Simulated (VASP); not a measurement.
CdSnAs2:

```
Cd Sn As
1.0
    -3.05633    3.05633    6.00242
     3.05633   -3.05633    6.00242
     3.05633    3.05633   -6.00242
Cd Sn As
2 2 4
Cartesian
  -3.0563 3.0563 6.0024
  0.0000 3.0563 3.0012
  3.0563 0.0000 3.0012
  0.0000 0.0000 6.0024
  1.5282 1.5192 4.5018
  4.5756 1.5282 1.5006
  1.5282 1.5371 -1.5006
  -1.5192 1.5282 7.5030
```

The cell is a database's computed one.

Program: VASP 6.6.1. Alike in all runs: task band structure; no spin polarisation; cell as given; k mesh 8 × 8 × 8; cutoff (eV) 520; smearing gaussian 0.03 eV.

Task: Order these runs on this cell by their pressure, lowest first.
A. level r2SCAN; potentials or basis VASP PAW PBE potentials, release 64 (Cd, Sn_d, As); further INCAR settings ALGO = Normal; EDIFF = 1e-06
B. level LDA; potentials or basis VASP PAW LDA potentials, release 64 (Cd, Sn_d, As); further INCAR settings ALGO = Fast; EDIFF = 1e-06
C. level PBE; potentials or basis VASP PAW PBE potentials, release 64 (Cd, Sn_d, As); further INCAR settings ALGO = Fast; EDIFF = 1e-06

Result: B (-1.6 GPa), A (0.7 GPa), C (2.7 GPa).

Caveats: the PAW data sets were made with another functional, which shifts forces and pressure a little (some runs).

Wall-clock times with 8 atoms in the input: LDA band structure, 18 min; PBE band structure, 19 min; r2SCAN band structure, 59 min. They ran on 2 MPI ranks of Intel Xeon Platinum 8375C (Ice Lake). Launch command: `mpirun -np 2 vasp_std > vasp.out`. The times give a sense of scale, and aren't a controlled comparison. The hosts were shared with other jobs, which can slow a run.
